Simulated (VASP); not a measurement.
# Assorted systems: X-ray absorption at a core edge

PBE, X-ray absorption, supercell core hole, VASP 6.6.1. Electrons taken from the shell: 0.5; Excited electron: added to the valence; Approximation: final.

| System | Space group | Element with the hole | Shell | CH_AMPLIFICATION | Onset on the program's own scale (eV) | Main peak above the onset (eV) |
|---|---|---|---|---|---|---|
| C | P6_3/mmc | C | 1s | 720 | 288.2 | 1.7 |
| WC | P-6m2 | C | 1s | 360 | 288.0 | 3.0 |
| ZnO | P6_3mc | O | 1s | 320 | 521.7 | 4.1 |
| SnO | P4/nmm | O | 1s | 320 | 521.4 | 4.6 |
| BaZrO₃ | Pm-3m | O | 1s | 400 | 524.1 | 4.5 |
| PbO₂ | P4_2/mnm | O | 1s | 480 | 518.3 | 8.0 |
| CdF₂ | Fm-3m | F | 1s | 240 | 670.0 | 7.4 |
| Si | Fd-3m | Si | 2p | 540 | 102.8 | 9.4 |
| Ti | P6_3/mmc | Ti | 1s | 160 | 4872.2 | 15.7 |
| TiPt₃ | Pm-3m | Ti | 2p | 320 | 450.4 | 0.8 |

## Input for Ti (P6_3/mmc)

INCAR:
```
GGA      = PE             # functional
PREC     = Normal         # precision mode
ENCUT    = 400            # plane-wave cutoff, eV
EDIFF    = 1E-5           # SCF threshold, eV
LREAL    = F              # projectors in reciprocal space
LASPH    = T              # aspherical terms in the spheres
ALGO     = Normal         # electronic algorithm
NELM     = 120            # most SCF steps
LWAVE    = F              # write WAVECAR
LCHARG   = F              # write CHGCAR
ISMEAR   = 0              # smearing method
SIGMA    = 0.1            # smearing width, eV
ICORELEVEL= 2            
CLNT     = 1            
CLN      = 1            
CLL      = 0            
CLZ      = 0.5          
CH_LSPEC = T            
CH_SIGMA = 0.3          
CH_NEDOS = 2000         
CH_AMPLIFICATION= 160.0        
NBANDS   = 258            # bands
```

KPOINTS:
```
k-points
0
Gamma
  3 3 2
```

POSCAR:
```
Ti
1.0
    5.9000000000      0.0000000000      0.0000000000
   -2.9500000000      5.1095498824      0.0000000000
    0.0000000000      0.0000000000      9.3600000000
Ti Ti
1 15
Direct
    0.3333333334      0.1666666666      0.3750000000
    0.3333333334      0.1666666666      0.8750000000
    0.3333333334      0.6666666666      0.3750000000
    0.3333333334      0.6666666666      0.8750000000
    0.8333333334      0.1666666666      0.3750000000
    0.8333333334      0.1666666666      0.8750000000
    0.8333333333      0.6666666666      0.3750000000
    0.8333333333      0.6666666666      0.8750000000
    0.1666666666      0.3333333334      0.1250000000
    0.1666666666      0.3333333334      0.6250000000
    0.1666666666      0.8333333333      0.1250000000
    0.1666666666      0.8333333333      0.6250000000
    0.6666666666      0.3333333334      0.1250000000
    0.6666666666      0.3333333334      0.6250000000
    0.6666666666      0.8333333333      0.1250000000
    0.6666666666      0.8333333333      0.6250000000
```

Commands:
```
cat potpaw_PBE.64/Ti_sv_GW/POTCAR potpaw_PBE.64/Ti_sv_GW/POTCAR > POTCAR
mpirun -np 4 vasp_std > vasp.out
```

Timing: 10 timed runs behind this (inputs of 16 to 72 atoms) took 78 s to 7.5 min of wall time each (median 2.6 min), on 4 MPI ranks of various AMD EPYC and Intel Xeon processors. The hosts were shared with other jobs, which can slow a run.
